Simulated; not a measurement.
B2W:

```
CELL_PARAMETERS angstrom
3.02000 0.00000 0.00000
-1.51000 2.61540 0.00000
0.00000 0.00000 3.05000
ATOMIC_POSITIONS crystal
W 0.00000 0.00000 0.00000
B 0.66667 0.33333 0.50000
B 0.33333 0.66667 0.50000
```

Base run:

* Program: an electronic-structure code
* Functional: PBEsol
* Potentials or basis: all-electron LAPW, scalar-relativistic
* Cutoff: 285 eV
* Density cutoff: 1140 eV
* Basis error allowed: 0.002 eV/atom
* k mesh: 10 × 10 × 9
* Occupations: fermi-dirac, width 0.05 eV
* Spin: no spin polarisation

Its results: pressure 29.6 GPa.

Task: The run is repeated on the same cell with these changes: functional from PBEsol to LDA. What comes out?

Result: Pressure 22.1 GPa.

LDA binds more tightly than PBEsol, so the same cell stands under less pressure.

Caveats: the pressure on the cell as given is tens of GPa (some runs).

Not every run made on this cell is shown here.

Wall times with 3 atoms in the input: LDA band structure, 17 s; PBEsol band structure, 18 s. They ran on 2 threads of Arm Neoverse V1. The times give a sense of scale, and aren't a controlled comparison. The hosts were shared, so the times are rough. The program was a development build.
